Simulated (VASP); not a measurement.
# AlGaP2 (P-4m2) in VASP: G0W0 quasiparticle levels with LDA

Aim: the G0W0 quasiparticle levels of AlGaP2 with LDA.

Everything below comes from runs of VASP 6.6.1. Logs are shortened: lines on timing, memory, paths and dates and some standing lists are left out, and cuts for length are marked.

### 1 The crystal as given

It takes space group P-4m2 (No. 115, tetragonal). The conventional cell has a = 3.865 Å, b = 3.865 Å, c = 5.456 Å, α = 90.00°, β = 90.00°, γ = 90.00°. Ga (site symmetry -4m2) is surrounded by 4 P at 2.37 Å. Around P (site symmetry 2mm) lie 2 Al at 2.36 Å and 2 Ga at 2.37 Å. Al (site symmetry -4m2) has 4 P at 2.36 Å as nearest neighbours.

The cell comes from a database or a generator and needn't be the stable form of this composition.

### 2 G0W0 quasiparticle levels, LDA

POSCAR reads:

```
AlGaP2
1.0
    3.8654923400      0.0000000000      0.0000000000
    0.0000000000      3.8654923400      0.0000000000
    0.0000000000      0.0000000000      5.4556078100
Ga P Al
1 2 1
Direct
    0.0000000000      0.0000000000      0.0000000000
    0.5000000000      0.0000000000      0.7496088000
    0.0000000000      0.5000000000      0.2503912000
    0.5000000000      0.5000000000      0.5000000000
```

INCAR.step1 reads:

```
SYSTEM = AlGaP2
PREC = Accurate ; ENCUT = 500
EDIFF = 1E-8 ; ISMEAR = 0
SIGMA = 0.01 ; LREAL = .False.
LASPH = .True. ; NELM = 100
ALGO = Normal ; LWAVE = .True.
LCHARG = .False. ; GGA = CA
```

INCAR.step2 reads:

```
SYSTEM = AlGaP2
PREC = Accurate ; ENCUT = 500
EDIFF = 1E-8 ; ISMEAR = 0
SIGMA = 0.01 ; LREAL = .False.
LASPH = .True. ; NELM = 1
ALGO = Exact ; LWAVE = .True.
LCHARG = .False. ; GGA = CA
NBANDS = 212 ; LOPTICS = .True.
ISTART = 1
```

INCAR.step3 reads:

```
SYSTEM = AlGaP2
PREC = Accurate ; ENCUT = 500
EDIFF = 1E-8 ; ISMEAR = 0
SIGMA = 0.01 ; LREAL = .False.
LASPH = .True. ; ALGO = EVGW0
LWAVE = .False. ; LCHARG = .False.
GGA = CA ; NELMGW = 1
NBANDS = 212 ; ENCUTGW = 150
NOMEGA = 64 ; PRECFOCK = Fast
ISTART = 1 ; NBANDSGW = 21
```

KPOINTS reads:

```
Automatic mesh
0
Gamma
  3 3 3
  0 0 0
```

Potentials or basis: VASP PAW LDA potentials, release 64 (Ga_d_GW, P_GW, Al_GW).

Command:

```bash
> cat potpaw_LDA.64/Ga_d_GW/POTCAR potpaw_LDA.64/P_GW/POTCAR potpaw_LDA.64/Al_GW/POTCAR > POTCAR
> cp INCAR.step1 INCAR
> mpirun -np 1 vasp_std > vasp.out
> cp INCAR.step2 INCAR
> mpirun -np 1 vasp_std > vasp.out
> cp INCAR.step3 INCAR
> mpirun -np 1 vasp_std > vasp.out
```

OUTCAR:

```text
SYSTEM = AlGaP2
   PREC = Accurate
   ENCUT = 500
   EDIFF = 1E-8
   ISMEAR = 0
   LREAL = .False.
   LASPH = .True.
   GGA = CA
   NELMGW = 1
   ENCUTGW = 150
   PRECFOCK = Fast
   ISTART = 1

 ion  position               nearest neighbor table
   1  0.000  0.000  0.000-   2 2.37   3 2.37   3 2.37   2 2.37
   2  0.500  0.000  0.750-   4 2.36   4 2.36   1 2.37   1 2.37
   3  0.000  0.500  0.250-   4 2.36   4 2.36   1 2.37   1 2.37
   4  0.500  0.500  0.500-   2 2.36   3 2.36   2 2.36   3 2.36

  LATTYP: Found a simple tetragonal cell.
 ALAT       =     3.8654923400
 C/A-ratio  =     1.4113616922

  Lattice vectors:

 A1 = (   3.8654923400,   0.0000000000,   0.0000000000)
 A2 = (   0.0000000000,   3.8654923400,   0.0000000000)
 A3 = (   0.0000000000,   0.0000000000,   5.4556078100)

Analysis of symmetry for initial positions (statically):
=====================================================================
 Subroutine PRICEL returns:
 Original cell was already a primitive cell.

 Routine SETGRP: Setting up the symmetry group for a
 simple tetragonal supercell.

 Subroutine GETGRP returns: Found  8 space group operations
 (whereof  8 operations were pure point group operations)
 out of a pool of 16 trial point group operations.

The static configuration has the point symmetry D_2d.

Analysis of symmetry for dynamics (positions and initial velocities):
=====================================================================
 Subroutine PRICEL returns:
 Original cell was already a primitive cell.

 Routine SETGRP: Setting up the symmetry group for a
 simple tetragonal supercell.

 Subroutine GETGRP returns: Found  8 space group operations
 (whereof  8 operations were pure point group operations)
 out of a pool of 16 trial point group operations.

The dynamic configuration has the point symmetry D_2d.

 Subroutine INISYM returns: Found  8 space group operations
 (whereof  8 operations are pure point group operations),
 and found     1 'primitive' translations

----------------------------------------------------------------------------------------

                                     Primitive cell

  volume of cell :      81.5179

  direct lattice vectors                    reciprocal lattice vectors
     3.865492340  0.000000000  0.000000000     0.258699258  0.000000000  0.000000000
     0.000000000  3.865492340  0.000000000     0.000000000  0.258699258  0.000000000
[... 40 lines left out ...]
 ===========================================

 Found      6 irreducible k-points:

 Following reciprocal coordinates:
            Coordinates               Weight
  0.000000  0.000000  0.000000      1.000000
  0.333333  0.000000  0.000000      4.000000
  0.333333  0.333333  0.000000      4.000000
  0.000000  0.000000  0.333333      2.000000
  0.333333  0.000000  0.333333      8.000000
  0.333333  0.333333  0.333333      8.000000
   k-points           NKPTS =      6   k-points in BZ     NKDIM =     27   number of bands    NBANDS=    212
   number of dos      NEDOS =    301   number of ions     NIONS =      4
   total plane-waves  NPLWV =  31360
   dimension x,y,z NGX =    28 NGY =   28 NGZ =   40
   dimension x,y,z NGXF=    56 NGYF=   56 NGZF=   80
   ions per type =               1   2   1
   NGX,Y,Z   is equivalent  to a cutoff of  12.04, 12.04, 12.19 a.u.
   NGXF,Y,Z  is equivalent  to a cutoff of  24.08, 24.08, 24.38 a.u.
 SYSTEM =  AlGaP2
   PREC   = accura    normal or accurate (medium, high low for compatibility)
   ISTART =      1    job   : 0-new  1-cont  2-samecut
   ICHARG =      0    charge: 1-file 2-atom 10-const
   ISPIN  =      1    spin polarized calculation?
   LNONCOLLINEAR =      F non collinear calculations
   LSORBIT =      F    spin-orbit coupling
   LASPH  =      T    aspherical Exc in radial PAW
   ENCUT  =  500.0 eV  36.75 Ry    6.06 a.u.   7.05  7.05  9.95*2*pi/ulx,y,z
   NELM   =     60;   NELMIN=  2; NELMDL=  0     # of ELM steps
   EDIFF  = 0.1E-07   stopping-criterion for ELM
   LREAL  =      F    real-space projection
   EDIFFG = 0.1E-06   stopping-criterion for IOM
   NSW    =      0    number of steps for IOM
   IBRION =     -1    ionic relax: 0-MD 1-quasi-New 2-CG
   NFREE  =      0    steps in history (QN), initial steepest desc. (CG)
   ISIF   =      0    stress and relaxation
   ISYM   =      3    0-nonsym 1-usesym 2-fastsym
   POTIM  = 0.5000    time-step for ionic-motion
   TEBEG  =    0.0;   TEEND  =   0.0 temperature during run
   PSTRESS=    0.0 pullay stress
   NELECT =      26.0000    total number of electrons
   NUPDOWN=      -1.0000    fix difference up-down
   EMIN   =  10.00;   EMAX   =-10.00  energy-range for DOS
   EFERMI =   0.00;   METHOD = LEGACY
   ISMEAR =     0;   SIGMA  =   0.01  broadening in eV -4-tet -1-fermi 0-gaus
   EFERMI_NEDOS =   21; number of points for ismear=-14 and -15
   IALGO  =     38    algorithm
   IMIX   =      4    mixing-type and parameters
     AMIX     =   0.40;   BMIX     =  1.00
     AMIX_MAG =   1.60;   BMIX_MAG =  1.00
  volume/ion in A,a.u.               =      20.38       137.53
  Fermi-wavevector in a.u.,A,eV,Ry     =   1.118532  2.113719 17.022433  1.251113
  Thomas-Fermi vector in A             =   2.255164
   LORBIT       =      0    0 simple, 1 ext, 2 COOP (PROOUT), +10 PAW based schemes
   GGA     = CA    functional components
   LHFCALC =     T    Hartree Fock is set to
   PRECFOCK=fast      Normal, Fast or Accurate (Low or Medium for compatibility)
   ENCUT4O =  -1.0   cutoff for four orbital integrals eV
   NKREDX  =     1    reduce k-point grid by
   NKREDY  =     1    reduce k-point grid by
   NKREDZ  =     1    reduce k-point grid by
   AEXX    =    1.0000 exact exchange contribution
   HFSCREEN=    0.0000 screening length (either q_TF or 0.3 A-1)
   HFSCREENC=   0.0000 screening length for correlation (either q_TF or 0.3 A-1)
   ENCUTFOCK=  -1.0 apply spherical cutoff to Coloumb kernel
   IVDW    =     0    specifies the selected vdW correction
   LEPSILON=     F    determine dielectric tensor
   LRPA    =     F    only Hartree local field effects (RPA)
   LRPAFORCE           =     F    calculate RPA forces
   ENCUTGW             = 150.0    cutoff for response function in eV
   ENCUTGWSOFT         = 120.0    soft cutoff for Coulomb kernel in GW response function in eV
   ENCUTLF             =  -1.0    cutoff for local field effects
   NELMGW              =     1    number of iterations in solving QP/BSE equation
   NELMHF              =     1    number of iterations in the inner HF iteration
   NKREDLFX            =     1    NKREDLFY  =   1   NKREDLFZ  =   1
 non-spin polarized calculation
 Gauss-broadening in eV      SIGMA  =   0.01
  energy-cutoff  :      500.00
  volume of cell :       81.52
 maximum number of plane-waves:      2074
  NGX = 16; NGY = 16; NGZ = 24
   NGX = 15   NGY = 15   NGZ = 19
 maximum number of plane-waves:       346

 QP shifts <psi_nk| G(iteration)W_0 |psi_nk>: iteration 1
 for sc-GW calculations column KS-energies equals QP-energies in previous step
 and V_xc(KS)=  KS-energies - (<T + V_ion + V_H > + <T+V_H+V_ion>^1  + <V_x>^1)

 k-point   1 :       0.0000    0.0000    0.0000
  band No.  KS-energies  QP-energies   sigma(KS)   V_xc(KS)     V^pw_x(r,r')   Z            occupation Imag(sigma)

      1     -10.6230     -12.7681     -24.8366     -21.6707     -34.7235       0.6775       2.0000       0.2021
      2     -10.5503     -12.7699     -25.1524     -21.9036     -35.0838       0.6832       2.0000       0.1818
      3     -10.5503     -12.7699     -25.1524     -21.9036     -35.0838       0.6832       2.0000       0.1818
      4     -10.5090     -12.7192     -25.1652     -21.9074     -35.0459       0.6784       2.0000       0.1548
      5     -10.4638     -12.7055     -25.2498     -21.9784     -35.1640       0.6852       2.0000       0.1511
      6      -8.0319      -8.3537     -11.8758     -11.3811     -18.4909       0.6503       2.0000       1.1071
[... 138 lines left out ...]
     20      11.4184      11.8610     -10.1972     -10.7972      -4.9880       0.7377       0.0000      -0.1750
     21      11.9903      12.4919     -10.5031     -11.1815      -5.0498       0.7394       0.0000      -0.2292
```

Wall time 5 min (1 thread of Intel Xeon Platinum 8488C (Sapphire Rapids), shared host); peak memory 0.85 GiB.

What came out:

| Property | Result |
| --- | --- |
| Band gap on the k mesh, mean-field level | 1.50 eV, direct |
| Quasiparticle gap | 2.19 eV |
| Least direct quasiparticle gap | 2.19 eV |

Caveat: the k mesh is coarse (spacing up to 0.54 Å⁻¹), so the values aren't converged; bands, screening cutoff and mesh are small and nothing is extrapolated, so the quasiparticle values aren't converged; an odd mesh through Γ misses points on the zone boundary, where band edges often lie.
